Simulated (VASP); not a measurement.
A run of VASP 6.6.1 is set up as follows.

The input INCAR:

```
SYSTEM = Al2O3
PREC = Accurate
ENCUT = 600
EDIFF = 1E-6
ISMEAR = -1
SIGMA = 0.05
LREAL = .FALSE.
LASPH = .TRUE.
NELM = 60
ALGO = Fast
ISIF = 3
LWAVE = .FALSE.
LCHARG = .FALSE.
GGA = PE
IBRION = 2
NSW = 60
EDIFFG = -0.005
PSTRESS = 20
```

File KPOINTS:

```
Automatic mesh
0
G
  7 7 7
  0 0 0
```

File POSCAR:

```
Al2O3
1.0
    1.5008432480      0.8665122532      5.7667137800
   -1.5008432480      0.8665122532      5.7667137800
    0.0000000000     -1.7330245065      5.7667137800
Al O
2 3
Direct
    0.3067396100      0.3067396100      0.3067396100
    0.8070612800      0.8070612800      0.8070612800
    0.1934948100      0.1934948100      0.1934948100
    0.4178758700      0.4178758700      0.4178758700
    0.9718274100      0.9718274100      0.9718274100
```

Potentials or basis: VASP PAW PBE potentials, release 64 (Al, O).

Command:

```sh
$ cat potpaw_PBE.64/Al/POTCAR potpaw_PBE.64/O/POTCAR > POTCAR
$ mpirun -np 1 vasp_std > vasp.out
```

**Question.** Estimate the band gap on the k mesh.

**Answer.** 4.10 eV, direct.

**Question.** What does it give for the relaxed volume?

**Answer.** 9.20 Å³/atom.

**Question.** What does it give for the relaxed cell?

**Answer.** a = 6.064 Å, b = 6.064 Å, c = 6.064 Å, α = 28.89°, β = 28.89°, γ = 28.89°.

The path:
```tsv
step	energy change (eV)	largest force (eV/Å)	pressure (GPa)	volume (Å³)
1	0.0000	0.0762	7.38	45.00
2	-0.0276	0.1386	-2.48	46.99
3	-0.0297	0.0403	2.07	46.02
4	-0.0300	0.0421	1.93	46.04
5	-0.0303	0.0091	1.90	46.06
6	-0.0303	0.0059	1.90	46.06
7	-0.0303	0.0053	1.89	46.06
8	-0.0298	0.0030	2.06	46.02
```

Caveat: the cell is relaxed towards a set pressure, so the enthalpy falls and the energy may rise; an odd mesh through Γ misses points on the zone boundary, where band edges often lie.

Cost: the PBE cell relaxation behind this (5 atoms in its input) took 3 min (wall time) on one MPI rank of Intel Xeon 6975P-C (Granite Rapids). The host was shared with other jobs, which can slow a run.
